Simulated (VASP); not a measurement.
Runs of VASP 6.6.1 on GePd. The structure is cubic, space group Fd-3m (No. 227). The conventional cell has a = 8.372 Å, b = 8.372 Å, c = 8.372 Å, α = 90.00°, β = 90.00°, γ = 90.00°. Ge (site symmetry -3m) is surrounded by 6 Ge at 2.96 Å and 6 Pd at 2.96 Å. Pd (site symmetry -3m) has 6 Pd at 2.96 Å and 6 Ge at 2.96 Å as nearest neighbours. The cell was built by a generator and needn't be a form met in nature.

```tsv
task	cell	k mesh	smearing	gap on the mesh (eV)	pressure (GPa)	relaxed volume (Å³/atom)	largest force (eV/Å)
relaxation of cell and atoms	relaxed	4 × 4 × 4	gaussian 0.15 eV	none	-0.2	16.35	-
relaxation of cell and atoms	relaxed	3 × 5 × 3	gaussian 0.15 eV	none	-0.5	-	0.07
relaxation of cell and atoms	relaxed	3 × 5 × 4	gaussian 0.15 eV	none	-0.2	(a)	0.06
single point	Pnma, 15.75 Å³/atom	4 × 6 × 4	gaussian 0.05 eV	none	10.5	-	2.44
```

Alike in all rows: level PBE; potentials or basis VASP PAW PBE potentials, release 64 (Ge_d, Pd); no spin polarisation; cutoff (eV) 520.

Task: Fill in the values left out.

Result: (a) 16.52.

Caveats: forces of over 1 eV/Å show positions far from the minimum, so gaps and moduli don't describe the material at rest (some runs).

A k mesh can miss the band edges, and the runs leave out spin-orbit coupling on Ge, Pd.

A gap of «none» marks a metal or a gap under the smearing width.

Wall time of the runs with 8 atoms in the input: PBE cell relaxation (3 runs), 61 s to 8 min each; PBE single point, 97 s. They ran on one MPI rank of Intel Xeon 6975P-C (Granite Rapids). Launch command: `mpirun -np 1 vasp_std > vasp.out`. The times give a sense of scale, and aren't a controlled comparison. The hosts were shared with other jobs, which can slow a run.
